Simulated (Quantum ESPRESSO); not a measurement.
# EuS (Fm-3m) in Quantum ESPRESSO: reference runs

Reference runs on EuS: the cell as given.

All numbers are computed with Quantum ESPRESSO 7.5; they aren't measurements. Logs are shortened: lines on timing, memory, paths and dates and some standing lists are left out, and cuts for length are marked.

**Experimental background.**

From “Crystal-field mediated electronic transitions of EuS up to 35 GPa”, 2022, pmc:8786971, for a powder of EuS at 300 K: band gap 1.72 eV (optical).

How close the calculation comes is told below.

### Step 1. Starting point

It takes space group Fm-3m (No. 225, cubic). Conventional cell: a = 5.957 Å, b = 5.957 Å, c = 5.957 Å, α = 90.00°, β = 90.00°, γ = 90.00°. Eu (site symmetry m-3m) has 6 S at 2.98 Å as nearest neighbours. Around S (site symmetry m-3m) lie 6 Eu at 2.98 Å.

### Step 2. Single point, PBEsol, collinear spin, ferromagnetic start

pw.in

```
&CONTROL
  calculation = 'scf'
  prefix = 'pwscf'
  outdir = './tmp'
  pseudo_dir = './pseudo'
  tprnfor = .true.
  tstress = .true.
  disk_io = 'low'
/
&SYSTEM
  ibrav = 0
  nat = 2
  ntyp = 2
  ecutwfc = 55
  ecutrho = 440
  nbnd = 21
  input_dft = 'pbesol'
  occupations = 'smearing'
  smearing = 'fd'
  degauss = 0.00367493
  nspin = 2
  starting_magnetization(1) = 0.4118
  starting_magnetization(2) = 0
/
&ELECTRONS
  conv_thr = 4d-10
  electron_maxstep = 120
  mixing_beta = 0.3
/
ATOMIC_SPECIES
Eu   151.9640 Eu.paw.z_17.atompaw.wentzcovitch.v1.2.upf
S     32.0600 s_pbe_v1.4.uspp.F.UPF
CELL_PARAMETERS angstrom
   0.0000000000    2.9785000000    2.9785000000
   2.9785000000    0.0000000000    2.9785000000
   2.9785000000    2.9785000000    0.0000000000
ATOMIC_POSITIONS crystal
Eu     0.0000000000    0.0000000000    0.0000000000
S      0.5000000000    0.5000000000    0.5000000000
K_POINTS automatic
8 8 8 0 0 0
```

pp_density.in

```
&INPUTPP
  prefix = 'pwscf'
  outdir = './tmp'
  filplot = 'density.dat'
  plot_num = 0
/
&PLOT
  nfile = 1
  filepp(1) = 'density.dat'
  iflag = 3
  output_format = 6
  fileout = 'density.cube'
/
```

pp_potential.in

```
&INPUTPP
  prefix = 'pwscf'
  outdir = './tmp'
  filplot = 'potential.dat'
  plot_num = 11
/
&PLOT
  nfile = 1
  filepp(1) = 'potential.dat'
  iflag = 3
  output_format = 6
  fileout = 'potential.cube'
/
```

pp_spin.in

```
&INPUTPP
  prefix = 'pwscf'
  outdir = './tmp'
  filplot = 'spin.dat'
  plot_num = 6
/
&PLOT
  nfile = 1
  filepp(1) = 'spin.dat'
  iflag = 3
  output_format = 6
  fileout = 'spin.cube'
/
```

Potentials or basis: SSSP 1.3 efficiency PBE.

The run is started by

```bash
$ OMP_NUM_THREADS=1 mpirun -n 2 pw.x -nk 2 -in pw.in > pw.out
$ OMP_NUM_THREADS=1 mpirun -n 1 pp.x -in pp_density.in > pp_density.out
$ OMP_NUM_THREADS=1 mpirun -n 1 pp.x -in pp_potential.in > pp_potential.out
$ OMP_NUM_THREADS=1 mpirun -n 1 pp.x -in pp_spin.in > pp_spin.out
```

pw.out:

```text
This program is part of the open-source Quantum ESPRESSO suite
     for quantum simulation of materials; please cite
         "P. Giannozzi et al., J. Phys.:Condens. Matter 21 395502 (2009);
         "P. Giannozzi et al., J. Phys.:Condens. Matter 29 465901 (2017);
         "P. Giannozzi et al., J. Chem. Phys. 152 154105 (2020);
     in publications or presentations arising from this work. More details at

     file Eu.paw.z_17.atompaw.wentzcovitch.v1.2.upf: wavefunction(s)  6S 0P 5D 0D 4F 0F renormalized

     IMPORTANT: XC functional enforced from input :
     Exchange-correlation= PBESOL
                           (   1   4  10   8   0   0   0)
     Any further DFT definition will be discarded
     Please, verify this is what you really want

     Message from routine setup:
     using ibrav=0 with symmetry is DISCOURAGED, use correct ibrav instead

     K-points division:     npool     =       2
     Subspace diagonalization in iterative solution of the eigenvalue problem:
     a serial algorithm will be used

     G-vector sticks info
     --------------------
     sticks:   dense  smooth     PW     G-vecs:    dense   smooth      PW
     Sum        1921     955    295                55657    19603    3287

     Using Slab Decomposition

     bravais-lattice index     =            0
     lattice parameter (alat)  =       7.9600  a.u.
     unit-cell volume          =     356.6313 (a.u.)^3
     number of atoms/cell      =            2
     number of atomic types    =            2
     number of electrons       =        23.00
     number of Kohn-Sham states=           21
     kinetic-energy cutoff     =      55.0000  Ry
     charge density cutoff     =     440.0000  Ry
     scf convergence threshold =      4.0E-10
     mixing beta               =       0.3000
     number of iterations used =            8  plain     mixing
     Exchange-correlation= PBESOL
                           (   1   4  10   8   0   0   0)

     celldm(1)=   7.959971  celldm(2)=   0.000000  celldm(3)=   0.000000
     celldm(4)=   0.000000  celldm(5)=   0.000000  celldm(6)=   0.000000

     crystal axes: (cart. coord. in units of alat)
               a(1) = (   0.000000   0.707107   0.707107 )
               a(2) = (   0.707107   0.000000   0.707107 )
               a(3) = (   0.707107   0.707107   0.000000 )

     reciprocal axes: (cart. coord. in units 2 pi/alat)
               b(1) = ( -0.707107  0.707107  0.707107 )
               b(2) = (  0.707107 -0.707107  0.707107 )
               b(3) = (  0.707107  0.707107 -0.707107 )

     PseudoPot. # 1 for Eu read from file:
     Eu.paw.z_17.atompaw.wentzcovitch.v1.2.upf
     Pseudo is Projector augmented-wave + core cor, Zval = 17.0
     Generated using ATOMPAW code
     Shape of augmentation charge: BESSEL
     Using radial grid of 1109 points,  8 beta functions with:
                l(1) =   0
                l(2) =   0
                l(3) =   1
                l(4) =   1
                l(5) =   2
                l(6) =   2
                l(7) =   3
                l(8) =   3
     Q(r) pseudized with 0 coefficients

     PseudoPot. # 2 for S  read from file:
     s_pbe_v1.4.uspp.F.UPF
     Pseudo is Ultrasoft + core correction, Zval =  6.0
     Generated by new atomic code, or converted to UPF format
[... 71 lines left out ...]
     Checking if some PAW data can be deallocated...

     Self-consistent Calculation

     iteration #  1     ecut=    55.00 Ry     beta= 0.30
     Davidson diagonalization with overlap
     ethr =  1.00E-02,  avg # of iterations =  2.9

     total energy              =    -659.19728260 Ry
     estimated scf accuracy    <       0.54458434 Ry
[... 51 lines left out ...]
     total magnetization       =     6.96 Bohr mag/cell
     absolute magnetization    =     7.10 Bohr mag/cell

     iteration #  7     ecut=    55.00 Ry     beta= 0.30
     Davidson diagonalization with overlap
     c_bands:  1 eigenvalues not converged
     ethr =  1.26E-06,  avg # of iterations =  8.0

     total energy              =    -659.38896314 Ry
     estimated scf accuracy    <       0.00035072 Ry

     total magnetization       =     6.96 Bohr mag/cell
     absolute magnetization    =     7.10 Bohr mag/cell
[... 91 lines left out ...]
     iteration # 17     ecut=    55.00 Ry     beta= 0.30
     Davidson diagonalization with overlap
     ethr =  1.79E-12,  avg # of iterations =  3.2

     Magnetic moment per site  (integrated on atomic sphere of radius R)
     atom   1 (R=0.292)  charge= 14.6012  magn=  6.7097
     atom   2 (R=0.292)  charge=  5.4694  magn= -0.0614

     End of self-consistent calculation

 ------ SPIN UP ------------

          k = 0.0000 0.0000 0.0000 (  2445 PWs)   bands (ev):

   -31.3595 -10.0486 -10.0486 -10.0486  -3.1663   7.5621   7.5621   7.5621
     9.8862  10.0560  10.0560  10.0560  10.3857  10.3857  10.3857  10.9583
    11.2538  11.2538  11.2538  12.1250  12.1250
[... 153 lines left out ...]
   -31.3437 -10.2614 -10.1950 -10.1126  -2.5219   5.7222   6.5379   6.5552
     9.9002   9.9005   9.9620   9.9854  10.0159  10.0426  10.0624  12.2645
    12.4254  13.7099  14.3057  15.1361  17.0278

          k =-0.7071 0.1768-0.0000 (  2444 PWs)   bands (ev):

   -31.3426 -10.2615 -10.1621 -10.1533  -2.6779   6.3012   6.6485   6.8777
     9.7163   9.9444   9.9697   9.9895   9.9998  10.0374  10.1325  10.6279
    13.4706  13.9395  14.4614  14.8006  14.8670

          k =-0.7071 0.3536 0.0000 (  2468 PWs)   bands (ev):

   -31.3425 -10.2120 -10.2120 -10.1652  -2.5845   6.1929   6.4929   6.4929
     9.8964   9.8964   9.9787   9.9787  10.0176  10.0371  10.0690  12.1326
    12.1326  13.7445  14.1327  14.8762  17.3704

 ------ SPIN DOWN ----------

          k = 0.0000 0.0000 0.0000 (  2445 PWs)   bands (ev):

   -28.3445  -7.7730  -7.7730  -7.7730  -3.1554   7.7292   7.7292   7.7292
    11.5747  12.0445  12.0445  12.0445  12.9214  12.9214  14.1514  14.7465
    14.7465  14.7465  14.9041  14.9041  14.9041
[... 153 lines left out ...]
   -28.3227  -8.0895  -7.9686  -7.8585  -2.4837   5.9552   6.7124   6.7880
    12.5626  12.7969  14.1562  14.3274  14.5414  14.6519  14.6906  14.8507
    14.9388  15.0055  15.6003  16.0912  17.9298

          k =-0.7071 0.1768-0.0000 (  2444 PWs)   bands (ev):

   -28.3211  -8.0575  -7.9246  -7.9243  -2.6942   6.5827   6.8176   7.0968
    10.7912  14.0398  14.2074  14.4878  14.4897  14.5567  14.6911  14.7921
    14.8574  15.3404  15.4594  15.6636  16.1401

          k =-0.7071 0.3536 0.0000 (  2468 PWs)   bands (ev):

   -28.3211  -7.9913  -7.9913  -7.9521  -2.5735   6.3522   6.7515   6.7515
    12.4395  12.4395  14.3215  14.4619  14.5211  14.5211  14.6890  14.9203
    14.9269  14.9269  15.2329  16.1547  18.2541

     the Fermi energy is    10.3213 ev

!    total energy              =    -659.38912382 Ry
     estimated scf accuracy    <          1.2E-10 Ry
     smearing contrib. (-TS)   =      -0.00094442 Ry
     internal energy E=F+TS    =    -659.38817940 Ry

     The total energy is F=E-TS. E is the sum of the following terms:
     one-electron contribution =     -87.73489083 Ry
     hartree contribution      =      59.56492961 Ry
     xc contribution           =     -29.49334378 Ry
     ewald contribution        =    -152.11607848 Ry
     one-center paw contrib.   =    -449.60879591 Ry

     total magnetization       =     6.97 Bohr mag/cell
     absolute magnetization    =     7.10 Bohr mag/cell

     convergence has been achieved in  17 iterations

     Forces acting on atoms (cartesian axes, Ry/au):

     atom    1 type  1   force =     0.00000000    0.00000000    0.00000000
     atom    2 type  2   force =     0.00000000    0.00000000    0.00000000

     Total force =     0.000000     Total SCF correction =     0.000000

     Computing stress (Cartesian axis) and pressure

          total   stress  (Ry/bohr**3)                   (kbar)     P=      -60.69
  -0.00041255  -0.00000000  -0.00000000          -60.69       -0.00       -0.00
  -0.00000000  -0.00041255  -0.00000000           -0.00      -60.69       -0.00
  -0.00000000  -0.00000000  -0.00041255           -0.00       -0.00      -60.69

=------------------------------------------------------------------------------=
   JOB DONE.
=------------------------------------------------------------------------------=
```

It took 2.8 min on 2 MPI ranks of Intel Xeon Platinum 8375C at 2.90GHz (Ice Lake), shared host; peak memory 0.72 GiB.

What came out:

```yaml
Free_energy: -8971.4461 eV
Pressure: -6.1 GPa
Band_gap_on_the_k_mesh: none (metal or under the smearing width)
Net_moment: 6.97 μB per cell
Absolute_moment: 7.10 μB per cell
Site_moments: Eu +6.71; S -0.06 μB
Valence_electrons_inside_the_program's_atomic_spheres: Eu 14.60; S 5.47
```

Caveat: the potentials were made for another functional, which shifts forces and pressure; spin-orbit coupling is left out, which moves the levels of the heavy elements; a cell with one magnetic atom can't hold antiferromagnetic order, which such compounds often take; without U or exact exchange the f levels are misplaced, which can close gaps and shift moments and volumes. The state reached can hang on the start; a lower one may exist.

### Step 3. How close it comes

Step 2. Measured gap of EuS: 1.72 eV (optical; 300 K; powder; “Crystal-field mediated electronic transitions of EuS up to 35 GPa”, 2022, pmc:8786971). This calculation gives 0.00 eV (-1.72 eV). So large a miss can be the level of theory's own, or it may mean another phase, state or a wrong row. Spin-orbit coupling on Eu is left out. The value is that of PBEsol on a finite k mesh, which can miss the band edges, without temperature or zero-point motion. Semilocal functionals fall short of measured gaps as a rule. The run's magnetic order (collinear spin, ferromagnetic start) needn't be the measured crystal's.
